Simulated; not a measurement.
Crystal: SnO.

```
Sn O
1.0
     3.35500    0.00000    0.00000
     0.00000    5.67410    0.00000
     0.00000    0.00000    4.22197
Sn O
2 2
Direct
  0.50000 0.76809 0.01314
  0.00000 0.23191 0.51314
  0.50000 0.10875 0.23686
  0.00000 0.89125 0.73686
```

The cell comes from a database or a generator and needn't be the stable form of this composition.

Base run:

```yaml
Program: an electronic-structure code
Functional: PBEsol
Potentials_or_basis: all-electron LAPW, scalar-relativistic
Cutoff: 344 eV (chosen from the basis error)
Basis_error_allowed: 0.002 eV/atom
k_mesh: 8 × 5 × 6
Occupations: fermi-dirac, width 0.05 eV
Spin: no spin polarisation
```

Its results: band gap on the k mesh 1.44 eV, indirect (least direct gap 2.02 eV); pressure -3.1 GPa; largest force 0.426 eV/Å.

Task: The run is repeated on the same cell with these changes: functional from PBEsol to r2SCAN. What comes out?

Result: Band gap on the k mesh 1.81 eV, indirect (least direct gap 2.39 eV); pressure -3.0 GPa; largest force 0.636 eV/Å.

r2SCAN gives the wider gap, since meta-GGAs in the generalised Kohn-Sham scheme recover part of the derivative discontinuity.

Caveats: spin-orbit coupling is left out, which moves the levels of the heavy elements; the mesh misses the band edges, which the band path finds closer together.

Wall-clock times with 4 atoms in the input: PBEsol band structure, 41 s; r2SCAN band structure, 43 s. They ran on 2 threads of Intel Xeon 6975P-C (Granite Rapids). Launch command: `dft run input.yaml --threads 2 --pin off --max-ram 8192MiB --backend cpu --events-out ev --progress --plain --runs-dir out`. This isn't a like-for-like benchmark. The hosts were shared, so the times are rough. The program was a development build.
